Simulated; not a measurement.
K under strains and displacements

Level of theory: DFT PBEsol, scalar-relativistic, plane waves, PAW.

Settings: cutoff 420 eV, Γ-centred mesh 10×10×6 on the computed 2-atom cell, Gaussian smearing of 0.10 eV; no spin polarisation.

Reference cell:

```
K
1.0
     2.43796   -4.04761    0.00000
     2.43796    4.04761    0.00000
     0.00000    0.00000    7.81180
K
2
Direct
  0.82061 0.17939 0.25000
  0.17939 0.82061 0.75000
```

Each variant moves atoms of this cell by the vectors given, if any (Å), and then applies a symmetric strain (tensor components, Cartesian axes). The reference cell isn't relaxed at this level. Energies are per atom at zero smearing, counted from the lowest variant. Pressure is positive in compression.

1. strain (xx yy zz yz xz xy, %) -0.53 -2.92 0.69 0.00 0.00 0.00; moves: K1 (0.000, -0.100, 0.000); K2 (0.000, 0.100, 0.000)
2. strain (xx yy zz yz xz xy, %) 4.55 -2.93 -5.97 -3.01 0.00 0.00; moves: K1 (0.000, 0.008, -0.250); K2 (0.000, -0.008, 0.250)
3. strain (xx yy zz yz xz xy, %) 2.19 -0.40 -1.22 -0.79 0.00 0.00; moves: K1 (0.000, -0.015, -0.026); K2 (0.000, 0.015, 0.026)
4. strain (xx yy zz yz xz xy, %) -1.96 -4.51 2.77 0.00 0.00 0.00; moves: K1 (0.000, 0.250, 0.000); K2 (0.000, -0.250, 0.000)
5. strain (xx yy zz yz xz xy, %) 2.41 -4.53 0.53 0.00 0.00 0.00; moves: K1 (0.000, -0.030, 0.000); K2 (0.000, 0.030, 0.000)
6. no strain; moves: K2 (0.124, 0.063, 0.055)

Q: Order the variants by energy, lowest first.

A: 1 (0.0 meV/atom), 6 (1.4 meV/atom), 4 (1.8 meV/atom), 5 (2.4 meV/atom), 3 (2.4 meV/atom), 2 (30.7 meV/atom). Neighbours within 1 meV/atom are level.

Q: Order them by pressure, highest first.

A: 2 (0.04 GPa), 4 (-0.14 GPa), 1 (-0.17 GPa), 5 (-0.20 GPa), 6 (-0.25 GPa), 3 (-0.27 GPa).

This form isn't the element's structure at ambient conditions.

Run times: 6 timed runs behind this (PBEsol single point; inputs of 2 atoms) took 21 to 54 s of wall time each (median 28 s), on one thread (processor not recorded). The program was a development build.
